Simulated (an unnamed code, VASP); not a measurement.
This is a calculation of Fe for VASP 6.6.1.

The input INCAR:

```
SYSTEM = Fe
PREC = Accurate
ENCUT = 520
EDIFF = 1E-7
ISMEAR = -1
SIGMA = 0.05
LREAL = .FALSE.
LASPH = .TRUE.
NELM = 150
ALGO = Fast
ISIF = 2
LWAVE = .FALSE.
LCHARG = .FALSE.
ISPIN = 2
MAGMOM = 3
LORBIT = 11
LMAXMIX = 4
GGA = PS
NBANDS = 14
```

KPOINTS

```
regular mesh
0
G
  13 13 13
  0 0 0
```

Contents of POSCAR:

```
Fe
1.0
    0.0000000000      1.9798226863      2.0036464209
    1.5278283418      0.0000000000      2.0036464209
    1.5278283418      1.9798226863      0.0000000000
Fe
1
Direct
    0.0000000000      0.0000000000      0.0000000000
```

Potentials or basis: VASP PAW PBE potentials, release 64 (Fe).

The run is started by

```console
$ cat potpaw_PBE.64/Fe/POTCAR > POTCAR
$ mpirun -np 1 vasp_std > vasp.out
```

Problem. Set up the same calculation for the unnamed code. Potentials there: unnamed-code PAW.

Solution. As run (the cutoff follows the program's own potentials):

input.yaml

```yaml
crystal:
  lattice:
    - [0.0, 1.9798226863, 2.0036464209]
    - [1.5278283418, 0.0, 2.0036464209]
    - [1.5278283418, 1.9798226863, 0.0]
  atoms:
    - { symbol: Fe, position: [0.0, 0.0, 0.0], spin: 3.0 }
hamiltonian:
  xc: pbesol
  pseudopotentials: { kind: paw }
magnetization:
  spin_polarized: true
kpoints:
  mp_grid: { grid: [13, 13, 13] }
scf:
  occupations: { method: fermi_dirac, width: 0.05 }
output:
  forces: true
  stress: true
  eigenvalues: true
```

Potentials or basis: unnamed-code PAW.

Launch:

```bash
$ dft run input.yaml --threads 1 --pin off --max-ram 3584MiB --backend cpu --events-out ev --progress --plain --runs-dir out
```

Both were run:

|  | VASP | unnamed code | unnamed code less VASP |
| --- | --- | --- | --- |
| gap on the k mesh at the Fermi level (eV) | none | none | - |
| pressure (GPa) | -17.4 | -17.9 | -0.42 |
| largest component of the traceless stress (GPa) | 3.69 | 3.69 | +0.002 |
| net moment per atom (μB) | 2.34 | 2.32 | -0.022 |
| size of the moment on the site where the two differ most (μB) | 2.34 | 2.37 | +0.022 |

Site moments also hang on the region over which each program counts them. A gap of «none» marks a metal or a gap that the smearing closes. The two sets of potentials don't hold the same shells in valence.

Caveats: so large a pressure means that the cell lies far from this level's equilibrium, or that cutoff or potentials fall short (VASP); the potentials were made for another functional, which shifts forces and pressure (VASP); the PAW data sets come from PBE, with cores solved anew for the run's functional, which leaves a small shift of forces and pressure (unnamed code).

Time and hardware:

|  | VASP | unnamed code |
| --- | --- | --- |
| wall time | not given | 6.2 s |
| run on | 1 core | 2 threads |
| processor | Intel Xeon Platinum 8488C (Sapphire Rapids) | AMD EPYC 7R43 (Zen 3) |
| launch command | `mpirun -np 1 vasp_std > vasp.out` | `dft run input.yaml --threads 2 --pin off --max-ram 5632MiB --backend cpu --events-out ev --progress --plain --runs-dir out` |

Each run was timed once on a shared host, so it is rough. A run may also have computed things that aren't shown. The unnamed code was a development build. These times show the scale of the cost.
